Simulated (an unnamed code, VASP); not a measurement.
## CuO (Tenorite): VASP and the unnamed code over several settings

```xyz
4
Lattice="2.3727 -1.7338 0.0000 2.3727 1.7338 0.0000 -0.8612 0.0000 5.1244" Properties=species:S:1:pos:R:3 pbc="T T T"
Cu    0.7557   -0.8669    2.5622
Cu    1.1863    0.8669    0.0000
O     1.7268    0.2830    3.8433
O     2.1574   -0.2830    1.2811
```

Change from the starting cell: volume scaled by 1.04.

Single points on this cell with VASP 6.6.1 and the unnamed code. Each row is one pair of runs. Alike in all rows: spin: off; k mesh: 10 × 10 × 5; smearing: fermi-dirac, width 0.05 eV; VASP's potentials, cutoff: VASP PAW PBE potentials, release 64 (Cu, O), 520 eV.

| level | unnamed code's potentials, cutoff | gap on the k mesh at the Fermi level (eV), VASP | gap on the k mesh at the Fermi level (eV), the unnamed code | pressure (GPa), VASP | pressure (GPa), the unnamed code | largest component of the traceless stress (GPa), VASP | largest component of the traceless stress (GPa), the unnamed code |
| --- | --- | --- | --- | --- | --- | --- | --- |
| PBE | PseudoDojo stringent (PBE files), 1415 eV | none | none | -0.5 | -1.2 | 2.33 | 2.76 |
| PBE | unnamed-code PAW polarizable, 420 eV | none | none | -0.5 | -1.0 | 2.33 | 2.65 |
| PBE | SPMS NC, 1034 eV | none | none | -0.5 | -0.8 | 2.33 | 2.69 |
| PBE | unnamed-code PAW earlier set, 1050 eV | none | none | -0.5 | -1.0 | 2.33 | 2.65 |
| PBE | unnamed-code PAW, 420 eV | none | none | -0.5 | -1.0 | 2.33 | 2.67 |
| PBE | SSSP efficiency PAW, 1225 eV | none | none | -0.5 | -0.9 | 2.33 | 2.60 |
| PBE | SSSP precision PAW, 1225 eV | none | none | -0.5 | -0.9 | 2.33 | 2.60 |
| PBEsol | unnamed-code PAW, 420 eV | none | none | -8.3 | -8.9 | 3.55 | 3.87 |

Pressure (GPa): the two programs differ by at most 0.72; largest component of the traceless stress (GPa): the two programs differ by at most 0.428.

A gap of «none» marks a metal or a gap that the smearing closes.

Caveats: the run has no spin polarisation (some rows); semilocal functionals often make such compounds metallic where correlation or magnetic order opens a gap, which also shifts bond lengths (some rows); the PAW data sets were made with another functional, which shifts forces and pressure a little (VASP); the pressure holds a Pulay correction of +0.7 GPa for the finite cutoff (unnamed code); the pressure holds a Pulay correction of +0.4 GPa for the finite cutoff (unnamed code); the PAW data sets come from PBE, with cores solved anew for the run's functional, which leaves a small shift of forces and pressure (unnamed code).

Wall times: PBEsol single point in the unnamed code, 12 s on one thread; PBE single point in the unnamed code (7 runs), 4.3 to 33 s each on 1 to 2 threads. They ran on various AMD EPYC, Arm Neoverse and Intel Xeon processors. The hosts were shared, and the unnamed code was a development build.
